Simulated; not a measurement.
# BaO: response to strain

Aim: deform BaO (equal xy, yz and zx engineering shear strains of -2 %) and compute stress, forces and field gradients with LAPW, PAW and all-electron datasets made for the crystal.

Computed with an electronic-structure code (DFT PBE, scalar-relativistic, unless a step's input says otherwise).

### 1 The starting structure

Symmetry: Fm-3m, No. 225, cubic system. The conventional cell has a = 5.500 Å, b = 5.500 Å, c = 5.500 Å, α = 90.00°, β = 90.00°, γ = 90.00°. Ba (site symmetry m-3m) is surrounded by 6 O at 2.75 Å. O (site symmetry m-3m) is surrounded by 6 Ba at 2.75 Å.

As a file:

```cif
data_structure
_symmetry_space_group_name_H-M 'P 1'
_symmetry_Int_Tables_number 1
_cell_length_a 3.8891
_cell_length_b 3.8891
_cell_length_c 3.8891
_cell_angle_alpha 60.000
_cell_angle_beta 60.000
_cell_angle_gamma 60.000
_cell_volume 41.59
loop_
_atom_site_label
_atom_site_type_symbol
_atom_site_fract_x
_atom_site_fract_y
_atom_site_fract_z
_atom_site_occupancy
Ba1 Ba 0.00000 0.00000 0.00000 1
O1 O 0.50000 0.50000 0.50000 1
```

Atoms are numbered in the order of the input: Ba1, O2.

### 2 The deformed structure

Space group Fm-3m before, R-3m after.

### 3 Full-potential LAPW

The input, input.yaml:

```yaml
crystal:
  lattice:
    - [-0.055, 2.7225, 2.7225]
    - [2.7225, -0.055, 2.7225]
    - [2.7225, 2.7225, -0.055]
  atoms:
    - { symbol: Ba, position: [0.0, 0.0, 0.0] }
    - { symbol: O, position: [0.5, 0.5, 0.5] }
kpoints:
  mp_grid: { grid: [8, 8, 8] }
  band_path:
    path:
      - [0.0, 0.0, 0.0]
      - [0.5, 0.5, 0.5]
      - [0.2551801333, 0.5, 0.7448198667]
      - [-0.2551801333, 0.2551801333, 0.5]
      - [0.0, 0.0, 0.5]
      - [0.0, 0.0, 0.0]
      - [-0.3775900666, 0.0, 0.3775900666]
      - [0.0, 0.3775900666, 0.6224099334]
      - [0.0, 0.5, 0.5]
    npoints: 5
scf:
  occupations: { method: fermi_dirac, width: 0.02 }
hamiltonian:
  xc: pbe
  pseudopotentials: { kind: all_electron, lapw: { basis_error: 0.0005 } }
output:
  forces: true
  stress: true
  eigenvalues: true
```

The run is started by

```bash
> dft run input.yaml --threads 1 --pin off --max-ram 3072MiB --backend cpu --events-out ev --progress --plain --runs-dir out
```

Standard output:

```text
LAPW: plane waves up to 7.525 Å⁻¹, error target 5.0e-4 eV per atom; small_component_spin mean_spin; O in spheres of 1.298 Å, 6 of its electrons in bands, Dirac shells []; Ba in spheres of 1.452 Å, 28 of its electrons in bands, Dirac shells []
Engine: dft
Pseudopotentials: kind: all_electron
Pseudopotential: Ba, LAPW, valence charge 28, Koelling and Harmon's equation, gaussian nucleus
Pseudopotential: O, LAPW, valence charge 6, Koelling and Harmon's equation, gaussian nucleus
Functional definition: PBE
  parameter kappa = 0.804
  parameter beta = 0.06672455060314922
  exchange = pbe_x(kappa = kappa, mu = beta*pi^2/3)
  correlation = pbe_c(beta = beta)
Crystal: 2 atoms, lattice volume = 41.581 Å³
Basis set: ecut = 215.74414945526104 eV, 307 PW (Γ), exchange–correlation at level 2
Bands: 21, of which v1, the nominal top of the filled ones, is band 17 counted from 1 (16 counted from 0)
Symmetry: 12 space group operations
Space group: R-3m (ITA 166), of the structure as read, at distance tolerance 3.5e-5 Å
k-points: 65 of 512
Non-local potential: Ba, projectors of the file, none
Non-local potential: O, projectors of the file, none
Initial density: superposition of atomic densities (chi_scale 0.1, normalization cell, long waves kept (reshape's long-wave potential 0.00 eV rms))
Initial wavefunctions: plane waves of lowest kinetic energy (no species holds an atomic orbital)
Functional: x = pbe(κ = 0.804, μ = 0.2195149727645171), c = pbe(β = 0.06672455060314922)
iter 1 solved again at ethr=8.79e-3 eV; its pass at ethr=1.00e-1 eV (dr2=2.99e0 eV) is discarded
SCF iter   1: F=—  HF=-223425.705615 eV  |F-HF|=—  |Δ(HF+E_count)|=         —  Δρ=6.41e-2  dr2=2.99e0  ethr=8.79e-3  ⟨swp⟩=2.0  Hψ=9237  notcnv=0
preconditioner: auto → none  [insulator: Δε(μ)=5.035 eV  Ē_g=16.729 eV  σ=0.020 eV  W_gap=1.00  n_scr=14 (ndim 8)  ℏωp=23.0 eV  f_vac=0.000  D(μ)=0.00/eV (n_scr^D=0)  ε∞_Penn≈2.9]
SCF iter   2: F=—  HF=-223425.443652 eV  |F-HF|=—  |Δ(HF+E_count)|=   2.62e-1  Δρ=5.04e-2  dr2=1.80e0  ethr=8.78e-3  ⟨swp⟩=3.0  Hψ=4807  notcnv=0
SCF iter   3: F=—  HF=-223423.243179 eV  |F-HF|=—  |Δ(HF+E_count)|=    2.20e0  Δρ=1.70e-2  dr2=2.10e-1  ethr=5.30e-3  ⟨swp⟩=3.1  Hψ=4821  notcnv=0
SCF iter   4: F=—  HF=-223423.295089 eV  |F-HF|=—  |Δ(HF+E_count)|=         —  Δρ=8.94e-3  dr2=5.62e-2  ethr=6.17e-4  ⟨swp⟩=3.0  Hψ=4986  notcnv=0  defer=1
the basis was enlarged: its passes take 216.9 KiB over the memory plan, 1 of 1 planned eigensolver slots
SCF iter   5: F=—  HF=-223423.285371 eV  |F-HF|=—  |Δ(HF+E_count)|=   9.72e-3  Δρ=1.36e-2  dr2=1.41e-1  ethr=1.65e-4  ⟨swp⟩=3.2  Hψ=5024  notcnv=0
iter 6 solved again at ethr=5.48e-6 eV; its pass at ethr=1.65e-4 eV (dr2=1.86e-3 eV) is discarded
SCF iter   6: F=—  HF=-223423.215356 eV  |F-HF|=—  |Δ(HF+E_count)|=   7.00e-2  Δρ=1.56e-3  dr2=1.86e-3  ethr=5.48e-6  ⟨swp⟩=2.0  Hψ=7679  notcnv=0
SCF iter   7: F=—  HF=-223423.214401 eV  |F-HF|=—  |Δ(HF+E_count)|=   9.55e-4  Δρ=6.07e-5  dr2=1.97e-6  ethr=5.47e-6  ⟨swp⟩=3.0  Hψ=4679  notcnv=0
SCF iter   8: F=—  HF=-223423.214409 eV  |F-HF|=—  |Δ(HF+E_count)|=   7.40e-6  Δρ=2.53e-5  dr2=3.23e-7  ethr=5.80e-9  ⟨swp⟩=3.0  Hψ=4781  notcnv=0
SCF iter   9: F=-223423.214410 eV  HF=-223423.214410 eV  |F-HF|=1.05e-9  |Δ(HF+E_count)|=   1.18e-6  Δρ=1.81e-6  dr2=9.88e-10  ethr=9.50e-10  ⟨swp⟩=3.0  Hψ=4833  notcnv=0
SCF 1 converged in 9 iterations: F = -223423.214410 eV  dr2 = 9.88e-10
NSCF: frozen V_eff on 41 k-points
SCF converged after 9 iterations
Free energy (F): -223423.214410 eV
Harris-Foulkes:  -223423.214410 eV  (|F-HF|=1.05e-9)
Internal energy: -223423.214410 eV  (E = F + TS)
E sigma→0 (E₀):  -223423.214410 eV
Fermi energy:    12.673116 eV
--- Per-component energies (eV) ---
  E_band       = -2072.716992
  E_kinetic    = 237926.158395
  E_xc         = -5628.797630
  E_electrostatic = -455720.575175  (all electrons and nuclei)
  E_smearing   = -0.000000  (= −TS)
  E_closure    = 0.000000  (closes the sum)
  E_atoms      = -223411.303573  (free atoms, spherical and without spin; not in F)
  Σ components = -223423.214410   (vs F -223423.214410, Δ=0.00e0)
  Basis errors (estimates in eV, not in F): energy 2.0e-4 per atom: plane waves 1.8e-4 (9.1e-5 summed), levels above the bands 4.0e-134, relativity 5.8e-8, radial functions 1.6e-5, core shells 7.5e-9; eigenvalues (radial functions only) 1.9e-5; not estimated: angular momenta, meshes, grids; target (lapw.basis_error) 5.0e-4; muffin-tin radii O 1.298 Å, Ba 1.452 Å
--- Forces (eV/Å), atoms counted from 1 ---
  atom   1  Ba    -0.00000000     0.00000000     0.00000000
  atom   2  O      0.00000000     0.00000000     0.00000000
  max |Σ_I F_I| component: 1.71e-30 eV/Å
--- Stress (GPa, compression-positive) ---
        3.009071       0.643733       0.643733
        0.643733       3.009071       0.643733
        0.643733       0.643733       3.009071
  P = ⅓ Tr σ = 3.0091 GPa (30.091 kbar)
--- Band table (eV; the first three rows and the last of 65) ---
  k-point 0: bands = ["-223.6281", "-160.7544", "-160.7486", "-160.7486", "-69.5452", "-69.5411", "-69.5411", "-69.5306", "-69.5306", "-14.1353", "-3.3903", "1.3755", "1.3755", "1.4273", "11.1720", "11.1720", "11.1978", "15.3743", "16.2896", "16.2896", "16.6831"]
  k-point 1: bands = ["-223.6281", "-160.7544", "-160.7486", "-160.7486", "-69.5452", "-69.5411", "-69.5411", "-69.5306", "-69.5306", "-14.0967", "-3.5053", "1.3474", "1.3620", "1.4002", "10.8660", "10.9831", "11.0241", "15.9465", "16.2072", "16.5447", "16.9125"]
  k-point 2: bands = ["-223.6281", "-160.7544", "-160.7486", "-160.7486", "-69.5452", "-69.5411", "-69.5411", "-69.5306", "-69.5306", "-14.0009", "-3.7831", "1.2632", "1.3300", "1.3575", "10.2825", "10.5765", "10.6552", "16.0396", "17.2473", "17.5262", "17.6693"]
  k-point 64: bands = ["-223.6281", "-160.7544", "-160.7486", "-160.7486", "-69.5451", "-69.5410", "-69.5410", "-69.5306", "-69.5306", "-13.8253", "-4.1468", "1.0501", "1.2248", "1.2248", "9.6021", "10.0424", "10.0424", "16.7195", "19.0926", "19.0926", "19.2147"]
```

Wall time 23 s (1 thread of AMD EPYC 7R43 (Zen 3), shared host); peak memory 0.39 GiB.

In short: pressure 3.01 GPa; gap 1.97 eV, direct at F.

### 4 PAW with frozen cores

The input, input.yaml:

```yaml
crystal:
  lattice:
    - [-0.055, 2.7225, 2.7225]
    - [2.7225, -0.055, 2.7225]
    - [2.7225, 2.7225, -0.055]
  atoms:
    - { symbol: Ba, position: [0.0, 0.0, 0.0] }
    - { symbol: O, position: [0.5, 0.5, 0.5] }
kpoints:
  mp_grid: { grid: [8, 8, 8] }
scf:
  occupations: { method: fermi_dirac, width: 0.02 }
hamiltonian:
  xc: pbe
  pseudopotentials: { kind: paw }
output:
  forces: true
  stress: true
  eigenvalues: true
  efg: { contact_densities: true }
```

The run is started by

```bash
> dft run input.yaml --threads 1 --pin off --max-ram 3072MiB --backend cpu --events-out ev --progress --plain --runs-dir out
```

Standard output, shortened:

```text
Ba: output.efg is read without spin–orbit coupling, which moves field gradients at and beside such atoms by some per cent and up to a factor of two; PAW files take it under magnetization.noncollinear and magnetization.spin_orbit
[...]
Pseudopotentials: kind: paw
Pseudopotential: Ba, paw, valence charge 10, recommended cutoff 420 eV (normal)
Pseudopotential: O, paw, valence charge 6, recommended cutoff 420 eV (normal)
[... 1 set-up line as earlier in the session ...]
[...]
Crystal: 2 atoms, lattice volume = 41.581 Å³
Basis set: ecut = 420 eV, 845 PW (Γ), exchange–correlation on 54×54×54 points (8 copies of the dense FFT grid, shifted against one another)
Bands: 12, of which v1, the nominal top of the filled ones, is band 8 counted from 1 (7 counted from 0)
[... 2 set-up lines as earlier in the session ...]
k-points: 65 of 512
[...]
Fermi energy:    9.869602 eV
[...]
--- Forces (eV/Å), atoms counted from 1 ---
  atom   1  Ba     0.00000000     0.00000000     0.00000000
  atom   2  O     -0.00000000     0.00000000    -0.00000000
[...]
--- Stress (GPa, compression-positive) ---
        3.000228       0.644558       0.644558
        0.644558       3.000228       0.644558
        0.644558       0.644558       3.000228
  P = ⅓ Tr σ = 3.0002 GPa (30.002 kbar)
--- PAW observables at the nuclei: V_zz in 10²¹ V/m², potentials from the cell's mean, atoms counted from 1 ---
  atom   1  Ba V_zz =    +2.805737   η = 0.0000   by run symmetry: allowed
            electrostatic potential = -9626.264003 V   contact ρ = 2065465.791503 e/Å³
  atom   2  O  V_zz =    -0.078677   η = 0.0000   by run symmetry: allowed
            electrostatic potential = -627.946933 V   contact ρ = 2158.222020 e/Å³
--- Band table (eV; the first three rows and the last of 65) ---
  k-point 0: bands = ["-16.9359", "-6.1959", "-1.4263", "-1.4263", "-1.3749", "8.3671", "8.3671", "8.3934", "12.5702", "13.4868", "13.4868", "13.8802"]
[...]
```

Run time: 6.1 s. Hardware: 1 thread of AMD EPYC 7R43 (Zen 3), shared host; peak memory 0.43 GiB.

Read from it: pressure 3.00 GPa; gap on the k mesh 1.97 eV; Vzz Ba1 2.81 (η = 0.00), O2 -0.08 (η = 0.00) (10²¹ V/m²).

### 5 Datasets made for this crystal

input.yaml: that of step 4 with these lines changed.

```diff
@@ -14,3 +14,3 @@
   xc: pbe
-  pseudopotentials: { kind: paw }
+  pseudopotentials: { kind: all_electron, datasets: crystal }
 output:
```

The run is started by

```bash
> dft run input.yaml --threads 1 --pin off --max-ram 3072MiB --backend cpu --events-out ev --progress --plain --runs-dir out
```

Standard output, shortened:

```text
[...]
Ba: output.efg is read without spin–orbit coupling, which moves field gradients at and beside such atoms by some per cent and up to a factor of two; PAW files take it under magnetization.noncollinear and magnetization.spin_orbit
[...]
[... 1 set-up line as earlier in the session ...]
Pseudopotential: Ba, paw, valence charge 10, recommended cutoff 320 eV (normal), Koelling and Harmon's equation, gaussian nucleus
Pseudopotential: O, paw, valence charge 6, recommended cutoff 320 eV (normal), Koelling and Harmon's equation, gaussian nucleus
[... 1 set-up line as earlier in the session ...]
[...]
Crystal: 2 atoms, lattice volume = 41.581 Å³
Basis set: ecut = 320 eV, 537 PW (Γ), exchange–correlation on 48×48×48 points (8 copies of the dense FFT grid, shifted against one another)
Bands: 12, of which v1, the nominal top of the filled ones, is band 8 counted from 1 (7 counted from 0)
[... 1 set-up line as earlier in the session ...]
[...]
--- Forces (eV/Å), atoms counted from 1 ---
  atom   1  Ba     0.00000000    -0.00000000     0.00000000
  atom   2  O     -0.00000000    -0.00000000     0.00000000
[...]
--- Stress (GPa, compression-positive) ---
        3.007039       0.643715       0.643715
        0.643715       3.007039       0.643715
        0.643715       0.643715       3.007039
  P = ⅓ Tr σ = 3.0070 GPa (30.070 kbar)
--- PAW observables at the nuclei: V_zz in 10²¹ V/m², potentials from the cell's mean, atoms counted from 1 ---
  atom   1  Ba V_zz =    +2.807931   η = 0.0000   by run symmetry: allowed
            electrostatic potential = -9626.160769 V   contact ρ = 2065105.323401 e/Å³
  atom   2  O  V_zz =    -0.076801   η = 0.0000   by run symmetry: allowed
            electrostatic potential = -628.007448 V   contact ρ = 2158.745642 e/Å³
--- Band table (eV; the first three rows and the last of 65) ---
  k-point 0: bands = ["-14.1354", "-3.3903", "1.3754", "1.3754", "1.4272", "11.1720", "11.1720", "11.1978", "15.3743", "16.2895"]
[...]
```

Run time: 13 s. Hardware: 1 thread of AMD EPYC 7R43 (Zen 3), shared host; peak memory 0.52 GiB.

In short: pressure 3.01 GPa; gap on the k mesh 1.97 eV; Vzz Ba1 2.81 (η = 0.00), O2 -0.08 (η = 0.00) (10²¹ V/m²).

### 6 Stress and forces compared

Stress (GPa, compression positive):

```csv
method,xx,yy,zz,yz,xz,xy
LAPW,3.01,3.01,3.01,0.64,0.64,0.64
PAW,3.00,3.00,3.00,0.64,0.64,0.64
crystal datasets,3.01,3.01,3.01,0.64,0.64,0.64
```

```
          method  pressure (GPa)  gap on the k mesh (eV)  Vzz Ba1 (10²¹ V/m²)  Vzz O2 (10²¹ V/m²)  SCF cycles, all passes
            LAPW            3.01                    1.97                    –                   –                       9
             PAW            3.00                    1.97                 2.81               -0.08                       7
crystal datasets            3.01                    1.97                 2.81               -0.08                      12
```

### 7 What came out

```
                                 quantity                                           value
                                 pressure  LAPW 3.01, PAW 3.00, crystal datasets 3.01 GPa
largest shear or deviatoric stress (LAPW)                                        0.64 GPa
```

What this shows: The largest part of the stress beyond the pressure is 0.64 GPa in size; the atoms are carried along and not relaxed. No run of the undeformed cell stands beside it, so the pressure holds what the given cell had before the change. PAW: stress within 0.01 GPa of LAPW. Crystal datasets: stress within 0.01 GPa of LAPW. Spin-orbit coupling is left out, though the cell holds Ba; in elements this heavy it can shift bands and gaps by tenths of an eV.

The gaps are Kohn-Sham values of a semilocal functional, not quasiparticle or optical gaps. Such gaps usually fall short of the measured ones.
